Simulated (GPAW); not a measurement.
# GaN (F-43m) in GPAW: notebook, part 2 of 2

GPAW 26.7.0. Earlier steps stand in the parts before.

## Step 3: Band structure, RPBE, spin-orbit coupling, no magnetisation

Contents of run.py:

```python
import numpy as np
from ase.dft.bandgap import bandgap
from ase.io import read, write
from ase.units import GPa
from gpaw import GPAW, PW
from gpaw.spinorbit import soc_eigenstates

atoms = read('POSCAR')

calc = GPAW(mode=PW(800),
            xc='RPBE',
            kpts={'size': (10, 10, 10), 'gamma': True},
            occupations={'name': 'fermi-dirac', 'width': 0.05},
            nbands=11,
            convergence={'density': 1e-05, 'energy': 1e-05},
            maxiter=150,
            txt='gpaw.txt')
atoms.calc = calc
energy = atoms.get_potential_energy()
forces = atoms.get_forces()
stress = atoms.get_stress()
calc.write('gs.gpw')
write('result.traj', atoms)
print(f'Energy: {energy:.6f} eV')
print('Forces (eV/A):')
print(forces.round(4))
print('Stress (GPa):', (stress / GPa).round(3))
print('Fermi level:', round(calc.get_fermi_level(), 4), 'eV')
print(f'Gap: {bandgap(calc)[0]:.4f} eV, direct: {bandgap(calc, direct=True)[0]:.4f} eV')

path = atoms.cell.bandpath('GXWKGLUWLK,UX', npoints=80, eps=1e-4)
bs_calc = calc.fixed_density(kpts=path, symmetry='off', nbands=19,
                             convergence={'bands': 'CBM+6.0', 'eigenstates': 1e-6}, txt='bands.txt')
bs = bs_calc.band_structure()
bs.write('bs.json')
print(f'Gap on the path: {bandgap(bs_calc)[0]:.4f} eV')

soc = soc_eigenstates(bs_calc, theta=54.7, phi=45)
np.savetxt('soc_bands.dat', soc.eigenvalues(), fmt='%.4f')
mesh = soc_eigenstates('gs.gpw', theta=54.7, phi=45)
np.savetxt('soc_mesh.dat', mesh.eigenvalues(), fmt='%.4f')
print('Fermi level with spin-orbit coupling:', round(mesh.fermi_level, 4), 'eV')
```

Contents of POSCAR:

```
GaN
1.0
    0.0000000000      2.2535006075      2.2535006075
    2.2535006075      0.0000000000      2.2535006075
    2.2535006075      2.2535006075      0.0000000000
Ga N
1 1
Direct
    0.0000000000      0.0000000000      0.0000000000
    0.2500000000      0.2500000000      0.2500000000
```

Potentials or basis: the program's PAW data sets (release 1.2.1) made for this functional, pw.

On the command line:

```
> OMP_NUM_THREADS=1 python run.py
```

The run converged. Its results:

* Free energy: -11.2324 eV
* Pressure: 16.8 GPa
* Band gap on the k mesh: 1.85 eV, direct
* Band gap along the path: 1.85 eV, direct

Levels at the corners of the path, in eV from the valence-band top:
| point | band 5 | band 6 | band 7 | band 8 | band 9 | band 10 | band 11 | band 12 |
| --- | --- | --- | --- | --- | --- | --- | --- | --- |
| Γ | 0.00 | 0.00 | 0.00 | 0.00 | 1.85 | 1.85 | 10.25 | 10.25 |
| X | -2.67 | -2.67 | -2.62 | -2.62 | 3.44 | 3.44 | 6.84 | 6.84 |
| W | -3.75 | -3.74 | -3.58 | -3.53 | 6.34 | 6.35 | 8.57 | 8.58 |
| K | -4.26 | -4.21 | -2.14 | -2.14 | 5.12 | 5.12 | 8.04 | 8.04 |
| Γ | 0.00 | 0.00 | 0.00 | 0.00 | 1.85 | 1.85 | 10.25 | 10.25 |
| L | -0.97 | -0.97 | -0.94 | -0.94 | 4.80 | 4.80 | 8.88 | 8.88 |
| U | -4.26 | -4.21 | -2.14 | -2.14 | 5.12 | 5.12 | 8.04 | 8.04 |
| W | -3.75 | -3.74 | -3.58 | -3.53 | 6.34 | 6.35 | 8.57 | 8.58 |
| L | -0.97 | -0.97 | -0.94 | -0.94 | 4.80 | 4.80 | 8.88 | 8.88 |
| K | -4.26 | -4.21 | -2.14 | -2.14 | 5.12 | 5.12 | 8.04 | 8.04 |
| U | -4.26 | -4.21 | -2.14 | -2.14 | 5.12 | 5.12 | 8.04 | 8.04 |
| X | -2.67 | -2.67 | -2.62 | -2.62 | 3.44 | 3.44 | 6.84 | 6.84 |

Caveat: the data sets keep Ga 3d, Li 1s and Be 1s frozen, and some such compounds lay over 1.5 % in volume off other programs; spin-orbit coupling was added after a scalar SCF, so levels and gaps hold it while energy, forces, pressure and moments don't; this program's spin-orbit splittings come out too wide for heavy elements; so large a pressure means that the cell lies far from this level's equilibrium, or that cutoff or potentials fall short.

## Step 4: Equation of state, r2SCAN+D4

Contents of run.py:

```python
import spglib
from ase import Atoms
from ase.calculators.mixing import SumCalculator
from ase.eos import EquationOfState
from ase.io import Trajectory, read
from ase.units import GPa
from dftd4.ase import DFTD4
from gpaw import GPAW, PW

atoms = read('GaN.cif')
cell, positions, numbers = spglib.find_primitive(
    (atoms.cell[:], atoms.get_scaled_positions(), atoms.numbers), symprec=1e-4)
atoms = Atoms(numbers, cell=cell, scaled_positions=positions, pbc=True)

traj = Trajectory('eos.traj', 'w')
volumes, energies = [], []
for x in [0.94, 0.96, 0.98, 1.0, 1.02, 1.04, 1.06]:
    a = atoms.copy()
    a.set_cell(atoms.cell * x**(1 / 3), scale_atoms=True)
    calc = GPAW(mode=PW(800),
                xc='MGGA_X_R2SCAN+MGGA_C_R2SCAN',
                kpts={'size': (10, 10, 10), 'gamma': True},
                occupations={'name': 'fermi-dirac', 'width': 0.05},
                nbands=11,
                convergence={'density': 1e-05, 'energy': 1e-05},
                maxiter=150,
                txt=f'eos-{x:.2f}.txt')
    a.calc = SumCalculator([calc, DFTD4(method='r2scan')])
    energies.append(a.get_potential_energy())
    volumes.append(a.get_volume())
    p = -a.get_stress()[:3].mean() / GPa
    calc.write(f'eos-{x:.2f}.gpw')
    traj.write(a)
    print(f'{x:.2f} {volumes[-1]:10.4f} A^3 {energies[-1]:14.6f} eV {p:9.3f} GPa', flush=True)

v0, e0, B = EquationOfState(volumes, energies, eos='birchmurnaghan').fit()
print(f'V0 = {v0:.4f} A^3, E0 = {e0:.6f} eV, B0 = {B / GPa:.2f} GPa')
```

Contents of GaN.cif:

```cif
data_GaN
_cell_length_a 4.50700122
_cell_length_b 4.50700122
_cell_length_c 4.50700122
_cell_angle_alpha 90.00000000
_cell_angle_beta 90.00000000
_cell_angle_gamma 90.00000000
_space_group_name_H-M_alt 'F-43m'
_space_group_name_Hall 'F -4 2 3'
_space_group_IT_number 216
loop_
_space_group_symop_operation_xyz
'x,y,z'
'y,-x,-z'
'-x,-y,z'
'-y,x,-z'
'x,-y,-z'
'y,x,z'
'-x,y,-z'
'-y,-x,z'
'z,x,y'
'-z,y,-x'
'z,-x,-y'
'-z,-y,x'
'-z,x,-y'
'z,y,x'
'-z,-x,y'
'z,-y,-x'
'y,z,x'
'-x,-z,y'
'-y,z,-x'
'x,-z,-y'
'-y,-z,x'
'x,z,y'
'y,-z,-x'
'-x,z,-y'
'x,y+1/2,z+1/2'
'y,-x+1/2,-z+1/2'
'-x,-y+1/2,z+1/2'
'-y,x+1/2,-z+1/2'
'x,-y+1/2,-z+1/2'
'y,x+1/2,z+1/2'
'-x,y+1/2,-z+1/2'
'-y,-x+1/2,z+1/2'
'z,x+1/2,y+1/2'
'-z,y+1/2,-x+1/2'
'z,-x+1/2,-y+1/2'
'-z,-y+1/2,x+1/2'
'-z,x+1/2,-y+1/2'
'z,y+1/2,x+1/2'
'-z,-x+1/2,y+1/2'
'z,-y+1/2,-x+1/2'
'y,z+1/2,x+1/2'
'-x,-z+1/2,y+1/2'
'-y,z+1/2,-x+1/2'
'x,-z+1/2,-y+1/2'
'-y,-z+1/2,x+1/2'
'x,z+1/2,y+1/2'
'y,-z+1/2,-x+1/2'
'-x,z+1/2,-y+1/2'
'x+1/2,y,z+1/2'
'y+1/2,-x,-z+1/2'
'-x+1/2,-y,z+1/2'
'-y+1/2,x,-z+1/2'
'x+1/2,-y,-z+1/2'
'y+1/2,x,z+1/2'
'-x+1/2,y,-z+1/2'
'-y+1/2,-x,z+1/2'
'z+1/2,x,y+1/2'
'-z+1/2,y,-x+1/2'
'z+1/2,-x,-y+1/2'
'-z+1/2,-y,x+1/2'
'-z+1/2,x,-y+1/2'
'z+1/2,y,x+1/2'
'-z+1/2,-x,y+1/2'
'z+1/2,-y,-x+1/2'
'y+1/2,z,x+1/2'
'-x+1/2,-z,y+1/2'
'-y+1/2,z,-x+1/2'
'x+1/2,-z,-y+1/2'
'-y+1/2,-z,x+1/2'
'x+1/2,z,y+1/2'
'y+1/2,-z,-x+1/2'
'-x+1/2,z,-y+1/2'
'x+1/2,y+1/2,z'
'y+1/2,-x+1/2,-z'
'-x+1/2,-y+1/2,z'
'-y+1/2,x+1/2,-z'
'x+1/2,-y+1/2,-z'
'y+1/2,x+1/2,z'
'-x+1/2,y+1/2,-z'
'-y+1/2,-x+1/2,z'
'z+1/2,x+1/2,y'
'-z+1/2,y+1/2,-x'
'z+1/2,-x+1/2,-y'
'-z+1/2,-y+1/2,x'
'-z+1/2,x+1/2,-y'
'z+1/2,y+1/2,x'
'-z+1/2,-x+1/2,y'
'z+1/2,-y+1/2,-x'
'y+1/2,z+1/2,x'
'-x+1/2,-z+1/2,y'
'-y+1/2,z+1/2,-x'
'x+1/2,-z+1/2,-y'
'-y+1/2,-z+1/2,x'
'x+1/2,z+1/2,y'
'y+1/2,-z+1/2,-x'
'-x+1/2,z+1/2,-y'
loop_
_atom_site_label
_atom_site_type_symbol
_atom_site_symmetry_multiplicity
_atom_site_Wyckoff_symbol
_atom_site_fract_x
_atom_site_fract_y
_atom_site_fract_z
_atom_site_occupancy
Ga1 Ga 4 a 0.0000000000 0.0000000000 0.0000000000 1
N1 N 4 d 0.2500000000 0.2500000000 0.7500000000 1
```

Potentials or basis: GPAW PAW data sets (gpaw-data 1.2.1), pw.

On the command line:

```
> OMP_NUM_THREADS=1 python run.py
```

It converged, with:

* Equilibrium volume: 11.60 Å³/atom (rough: see the caveat)
* Bulk modulus: 218 GPa (rough)

Energy against volume, from the lowest point:
| volume (Å³/atom) | energy (meV/atom) |
| --- | --- |
| 10.757 | 48.06 |
| 10.986 | 24.40 |
| 11.215 | 9.14 |
| 11.444 | 1.28 |
| 11.673 | 0.00 |
| 11.902 | 4.77 |
| 12.131 | 14.77 |

Caveat: the data sets keep Ga 3d, Li 1s and Be 1s frozen, and some such compounds lay over 1.5 % in volume off other programs; the PAW data sets were made with another functional, which shifts forces and pressure a little.

## Step 5: Comparison with measurements

Step 3. Measured gap of GaN: 3.299 eV (direct; 0 K; a printed reference work, textbook). This calculation gives 1.85 eV (-1.44 eV). The value is that of RPBE, without temperature or zero-point motion. Semilocal functionals fall short of measured gaps as a rule. The cell is a database's relaxed one, not the measured one, which moves gaps too.
